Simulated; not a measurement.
# TlBiSe2 (R-3m): a series of runs

The runs below take TlBiSe2 through band structure, with r2SCAN50, r2SCANh.

All numbers are computed with an electronic-structure code; they aren't measurements. Logs are shortened: lines on timing, memory, paths and dates and some standing lists are left out, and cuts for length are marked.

## 1. The crystal as given

Symmetry: R-3m, No. 166, trigonal system. The conventional cell has a = 4.282 Å, b = 4.282 Å, c = 22.755 Å, α = 90.00°, β = 90.00°, γ = 120.00°. Bi (site symmetry -3m) is surrounded by 6 Se at 2.97 Å. Tl (site symmetry -3m) is surrounded by 6 Se at 3.28 Å. Se (site symmetry 3m) is surrounded by 3 Bi at 2.97 Å and 3 Tl at 3.28 Å.

The cell comes from a database or a generator and needn't be the stable form of this composition.

## 2. Band structure, r2SCAN50

input.yaml

```yaml
crystal:
  lattice:
    - [2.1411642013, 1.236201728, 7.58498069]
    - [-2.1411642013, 1.236201728, 7.58498069]
    - [0.0, -2.472403456, 7.58498069]
  atoms:
    - { symbol: Bi, position: [0.0, 0.0, 0.0] }
    - { symbol: Tl, position: [0.5, 0.5, 0.5] }
    - { symbol: Se, position: [0.26119637, 0.26119637, 0.26119637] }
    - { symbol: Se, position: [0.73880363, 0.73880363, 0.73880363] }
hamiltonian:
  xc: r2scan50
  pseudopotentials: { kind: paw }
kpoints:
  mp_grid: { grid: [4, 4, 4] }
  band_path:
    path:
      - [[0.0, 0.0, 0.0], [0.5, 0.0, 0.0], [0.5, 0.1843750321, -0.1843750321]]
      - [[0.8156249679, 0.5, 0.1843750321], [0.5, 0.5, 0.5], [0.0, 0.0, 0.0], [0.342187516, 0.0, -0.342187516]]
      - [[0.657812484, 0.342187516, 0.0], [0.5, 0.5, 0.0], [0.657812484, 0.657812484, 0.1843750321], [0.5, 0.5, 0.5]]
      - [[0.5, 0.0, 0.0], [0.8156249679, 0.342187516, 0.342187516]]
    npoints: 4
scf:
  occupations: { method: fermi_dirac, width: 0.05 }
  n_extra_bands: 10
output:
  forces: true
  stress: true
  eigenvalues: true
  fatbands: false
```

Potentials or basis: built-in PAW.

The run is started by

```bash
> dft run input.yaml --threads 2 --pin off --max-ram 5632MiB --backend cpu --events-out ev --progress --plain --runs-dir out
```

Output:

```text
Warning: output.stress: scf.convergence.dr2_threshold = 1e-7 eV (the SCF's general default) is looser than the 4e-10 eV advised for a printed stress (1e-10 eV for each atom of the cell: 4). What an SCF threshold leaves in a stress goes as its square root, and in the free energy as the threshold itself, and one threshold admits the most on a small cell: of the crystals measured, under no hybrid functional and no lock of the moments, on runs that ended without the residual-converged pass, on stresses that held no estimate of that error, the worst erred by over 100 MPa in a component at 1e-7 eV an atom and by under 5 at 1e-10. Set scf.convergence.dr2_threshold to 4e-10 eV or tighter. The threshold is an SCF's pass mark: one that does not reach it within its budget of iterations ends unconverged, or closes short of it on a stop that the run arms, and scf.convergence.dr2_threshold's page says what that costs each kind of run
Warning: output.stress: scf.exx.energy_threshold = 1e-6 eV is looser than the 4e-8 eV advised for a stress under a hybrid functional (1e-8 eV for each atom of the cell: 4). Every SCF of the exchange loop can meet its threshold on dr2 while the loop round them stops early: no threshold on dr2 bounds what that leaves in the stress. Set scf.exx.energy_threshold to 4e-8 eV or tighter. The threshold is the loop's pass mark: a loop that does not reach it within its budget of cycles ends unconverged, and scf.exx.energy_threshold's page has the law
Warning: RAYON_NUM_THREADS=2 ignored (pool sized by the plan → 2); use --threads N
basis.fft_grid_basis auto: the FFT boxes are laid along the combinations [[1, 0, -1], [0, 1, -1], [0, 0, 1]] of the cell's own vectors, 4.282, 4.282 and 7.978 Å long. The dense box has 32×32×60 points. Along the cell's own vectors, as sized, it would have 60×60×60, 3.52 times as many. Of the 12 symmetry operations that the crystal satisfies within crystal.symmetry.tolerance (time reversal apart; of a slab, those that keep its plane) the dense box along the cell's own vectors carries 12, and the one as laid loses 8 of those. basis.fft_grid_basis: typed keeps the cell's own vectors: state it where this run's energies or levels are differenced outside the engine with another run's, or held beside a run that keeps those vectors.
scf.n_extra_bands = 10 over 30 filled bands (N_el = 60.0): the run solves 40 bands
Engine: dft, aarch64-unknown-linux-gnu
Pseudopotentials: kind: paw
Pseudopotential: Bi, paw, valence charge 15, recommended cutoff 500 eV (meta_gga), Bi.paw
Pseudopotential: Tl, paw, valence charge 13, recommended cutoff 500 eV (meta_gga), Tl.paw
Pseudopotential: Se, paw, valence charge 16, recommended cutoff 500 eV (meta_gga), Se.paw
Functional definition: r2SCAN50
  parameter a = 0.5
  parameter k0 = 0.174
  parameter k1 = 0.065
  parameter a1 = 4.9479
  exchange = (1 - a)*r2scan_x(k0 = k0, k1 = k1, a1 = a1) + a*exact_x
  correlation = r2scan_c
Crystal: 4 atoms, lattice volume = 120.461 Å³
Basis set: ecut = 500 eV, 3081 PW (Γ), FFT grids on a1−a3, a2−a3, a3, exchange–correlation on 128×128×240 points (64 copies of the dense FFT grid, shifted against one another)
Bands: 40, of which v1, the nominal top of the filled ones, is band 30 counted from 1 (29 counted from 0)
Symmetry: 12 space group operations
Space group: R-3m (ITA 166), of the structure as read, at distance tolerance 4.9e-5 Å
k-points: 13 of 64
Non-local potential: Bi, projectors of the file, l = 0: 2, l = 1: 2, l = 2: 2, l = 3: 2
Non-local potential: Tl, projectors of the file, l = 0: 2, l = 1: 2, l = 2: 2, l = 3: 1
Non-local potential: Se, projectors of the file, l = 0: 2, l = 1: 2, l = 2: 3, l = 3: 1
PAW form: soft (Blöchl's): semilocal exchange-correlation on the pseudo side does not see the compensation charge
[... 60 lines left out ...]
Free energy (F): -34814.639465 eV
Frozen-core exchange: fock
Harris-Foulkes:  -34814.639465 eV  (|F-HF|=4.80e-10)
Internal energy: -34814.639465 eV  (E = F + TS)
E sigma→0 (E₀):  -34814.639465 eV
Fermi energy:    8.144709 eV
--- Per-component energies (eV) ---
  E_band       = -1250.576644
  E_kinetic    = 866.824979
  E_local      = -7688.551669  (includes V_loc(G=0)·N_el)
  E_nonlocal   = -310.765070
  E_hartree    = 3422.076922
  E_xc         = -306.498910
  E_vxc        = -278.349925  (∫ρ·V_xc dr)
  E_exx        = -448.559074  (= α·E_x^exact, valence–valence)
  E_paw        = -24514.585545  (= ΣΔE_a)
  E_vpaw       = 201.259957  (= ΣTr[D̂ρ^β])
  E_aug_tail   = -0.000693  (compensation charges beyond the density's cutoff)
  E_vtau       = 11.969506  (kinetic-family band-sum trace: ∫τ·v_τ [+ j·A + Jᵃ·Aᵃ] dr)
  E_ewald      = -5830.956369
  E_core_change = -3.624036  (= ΣΔE_core)
  E_smearing   = -0.000000  (= −TS)
  E_closure    = -0.000000  (closes the sum)
  Σ components = -34814.639465   (vs F -34814.639465, Δ=-7.28e-12)
--- Forces (eV/Å), atoms counted from 1 ---
  atom   1  Bi    -0.00000000     0.00000000    -0.00000000
  atom   2  Tl    -0.00000000     0.00000000    -0.00000000
  atom   3  Se    -0.00000000     0.00000000     0.29810948
  atom   4  Se     0.00000000    -0.00000000    -0.29810948
  max |Σ_I F_I| component: 1.16e-18 eV/Å
--- Stress (GPa, compression-positive) ---
       -1.484933       0.000000       0.000000
        0.000000      -1.484933       0.000000
        0.000000       0.000000      -0.992877
  P = ⅓ Tr σ = -1.3209 GPa (-13.209 kbar)
--- Band table (eV; the first three rows and the last of 13) ---
  k-point 0: bands = ["-48.5872", "-48.5872", "-48.5870", "-48.5870", "-48.5825", "-48.5825", "-48.5824", "-48.5824", "-48.5806", "-48.5805", "-20.8770", "-20.8770", "-20.8437", "-20.8321", "-20.8321", "-10.2085", "-8.4077", "-7.3378", "-7.3378", "-7.2860", "-7.2678", "-7.2678", "-4.3009", "0.4560", "4.1923", "4.2489", "4.2489", "5.0467", "5.0467", "7.0334", "9.2562", "10.8544", "10.8544", "15.0286", "15.6787", "15.6787", "16.1823", "16.6498", "16.6498", "17.8405"]
  k-point 1: bands = ["-48.5871", "-48.5871", "-48.5870", "-48.5870", "-48.5825", "-48.5824", "-48.5824", "-48.5824", "-48.5806", "-48.5805", "-20.8885", "-20.8738", "-20.8395", "-20.8323", "-20.8269", "-9.6219", "-8.3070", "-7.3232", "-7.3055", "-7.2674", "-7.2599", "-7.1821", "-4.7064", "-0.0293", "2.0325", "3.3651", "3.9993", "4.8669", "5.3418", "5.8066", "11.0787", "11.3198", "11.9410", "13.9304", "14.5726", "14.6884", "15.1735", "17.1727", "17.7027", "18.4833"]
  k-point 2: bands = ["-48.5871", "-48.5871", "-48.5870", "-48.5870", "-48.5825", "-48.5824", "-48.5823", "-48.5823", "-48.5805", "-48.5805", "-20.9002", "-20.8721", "-20.8401", "-20.8278", "-20.8203", "-8.5881", "-8.3290", "-7.3339", "-7.2982", "-7.2491", "-7.2414", "-7.0816", "-5.6904", "-0.0491", "1.6261", "2.7624", "3.5227", "4.2108", "4.4473", "4.5929", "11.7731", "12.3908", "12.6089", "13.8135", "14.3170", "14.4412", "14.9849", "16.2178", "19.9395", "20.4474"]
  k-point 12: bands = ["-48.5871", "-48.5871", "-48.5870", "-48.5870", "-48.5825", "-48.5825", "-48.5824", "-48.5824", "-48.5806", "-48.5805", "-20.8770", "-20.8770", "-20.8437", "-20.8320", "-20.8320", "-10.1317", "-8.6053", "-7.3379", "-7.3379", "-7.2833", "-7.2677", "-7.2677", "-3.8823", "-0.2067", "4.3080", "4.3080", "4.9482", "4.9482", "5.0170", "6.1830", "10.3736", "11.1641", "11.1641", "13.0577", "14.6794", "14.6794", "16.6264", "16.8019", "17.2783", "17.2783"]
```

bands.tsv:

```text
# k_distance	band_0	band_1	band_2	band_3	band_4	band_5	band_6	band_7	band_8	band_9	band_10	band_11	band_12	band_13	band_14	band_15	band_16	band_17	band_18	band_19	band_20	band_21	band_22	band_23	band_24	band_25	band_26	band_27	band_28	band_29	band_30	band_31	band_32	band_33	band_34	band_35	band_36	band_37	band_38	band_39
[... 62 lines left out ...]
5.434028	-56.731831	-56.731781	-56.731716	-56.731703	-56.727166	-56.727144	-56.727058	-56.726997	-56.725266	-56.725154	-29.044758	-29.016903	-28.984837	-28.972614	-28.965030	-16.763860	-16.437444	-15.485044	-15.442532	-15.390995	-15.386428	-15.275402	-13.795644	-7.932076	-6.937338	-5.520231	-5.324542	-3.720755	-3.224903	-1.945010	1.881852	3.375290	3.479359	5.531681	6.724195	7.330941	7.850232	9.802182	11.195990	12.299938
```

It took 14 min on 2 threads of Arm Neoverse V1, shared host; peak memory 3.4 GiB.

Results:

```
Free energy             : -34814.6395 eV
Pressure                : -1.3 GPa
Largest force           : 0.298 eV/Å
Band gap on the k mesh  : 2.22 eV, direct
Band gap along the path : 2.22 eV, direct
```

Forces in eV/Å, atoms in the order of the input:
```
Bi   0.000  0.000  0.000
Tl   0.000  0.000  0.000
Se   0.000  0.000  0.298
Se   0.000  0.000 -0.298
```

Levels at the corners of the path, in eV from the valence-band top:
| point | band 28 | band 29 | band 30 | band 31 | band 32 | band 33 |
| --- | --- | --- | --- | --- | --- | --- |
| Γ | -1.99 | -1.99 | 0.00 | 2.22 | 3.82 | 3.82 |
| L | -2.82 | -2.59 | -2.44 | 4.74 | 5.36 | 5.58 |
| B1 | -2.99 | -1.99 | -1.65 | 4.49 | 4.54 | 6.05 |
| B | -2.99 | -1.99 | -1.65 | 4.49 | 4.54 | 6.05 |
| Z | -2.09 | -2.02 | -0.85 | 3.34 | 4.13 | 4.13 |
| Γ | -1.99 | -1.99 | 0.00 | 2.22 | 3.82 | 3.82 |
| X | -2.97 | -2.16 | -1.27 | 3.81 | 5.19 | 5.68 |
| Q | -2.97 | -2.16 | -1.27 | 3.81 | 5.19 | 5.68 |
| F | -2.14 | -2.02 | -0.34 | 2.53 | 3.78 | 4.39 |
| P1 | -2.61 | -2.11 | -0.83 | 2.99 | 4.49 | 4.59 |
| Z | -2.09 | -2.02 | -0.85 | 3.34 | 4.13 | 4.13 |
| L | -2.82 | -2.59 | -2.44 | 4.74 | 5.36 | 5.58 |
| P | -2.61 | -2.11 | -0.83 | 2.99 | 4.49 | 4.59 |

Caveat: the k mesh is coarse (spacing up to 0.43 Å⁻¹), so the values aren't converged, least of all with exact exchange; spin-orbit coupling is left out, which as a rule narrows the gap of such compounds by several tenths of an eV; the PAW data sets come from PBE, with cores solved anew for the run's functional, which leaves a small shift of forces and pressure; the thresholds are loose for stress.

## 3. Band structure, r2SCANh

input.yaml: that of step 2 with these lines changed.

```diff
@@ -11,3 +11,3 @@
 hamiltonian:
-  xc: r2scan50
+  xc: r2scanh
   pseudopotentials: { kind: paw }
```

Potentials or basis: built-in PAW.

The run is started by

```bash
> dft run input.yaml --threads 2 --pin off --max-ram 5632MiB --backend cpu --events-out ev --progress --plain --runs-dir out
```

It took 14 min on 2 threads of Arm Neoverse V1, shared host; peak memory 3.4 GiB.

Results (log left out):

- Free energy: -34825.2151 eV
- Pressure: -0.3 GPa
- Largest force: 0.038 eV/Å
- Band gap on the k mesh: 0.77 eV, direct
- Band gap along the path: 0.77 eV, direct

Forces in eV/Å, atoms in the order of the input:
```
Bi   0.000  0.000  0.000
Tl   0.000  0.000  0.000
Se   0.000  0.000  0.038
Se   0.000  0.000 -0.038
```

Stress tensor (GPa, compression positive):
```
-0.35  0.00  0.00
 0.00 -0.35  0.00
 0.00  0.00 -0.22
```

Levels at the corners of the path, in eV from the valence-band top:
```
point  band 28  band 29  band 30  band 31  band 32  band 33
    Γ    -1.56    -1.56     0.00     0.77     2.20     2.20
    L    -2.42    -2.15    -1.96     2.99     3.58     3.74
   B1    -2.42    -1.65    -1.34     2.80     2.85     4.11
    B    -2.42    -1.65    -1.34     2.80     2.85     4.11
    Z    -1.65    -1.65    -0.74     1.77     2.47     2.47
    Γ    -1.56    -1.56     0.00     0.77     2.20     2.20
    X    -2.40    -1.79    -1.00     2.20     3.40     3.83
    Q    -2.40    -1.79    -1.00     2.20     3.40     3.83
    F    -1.68    -1.58    -0.29     1.02     2.19     2.71
   P1    -2.12    -1.66    -0.73     1.46     2.83     2.89
    Z    -1.65    -1.65    -0.74     1.77     2.47     2.47
    L    -2.42    -2.15    -1.96     2.99     3.58     3.74
    P    -2.12    -1.66    -0.73     1.46     2.83     2.89
```

Caveat: the k mesh is coarse (spacing up to 0.43 Å⁻¹), so the values aren't converged, least of all with exact exchange; spin-orbit coupling is left out, which as a rule narrows the gap of such compounds by several tenths of an eV; the PAW data sets come from PBE, with cores solved anew for the run's functional, which leaves a small shift of forces and pressure; the thresholds are loose for stress.
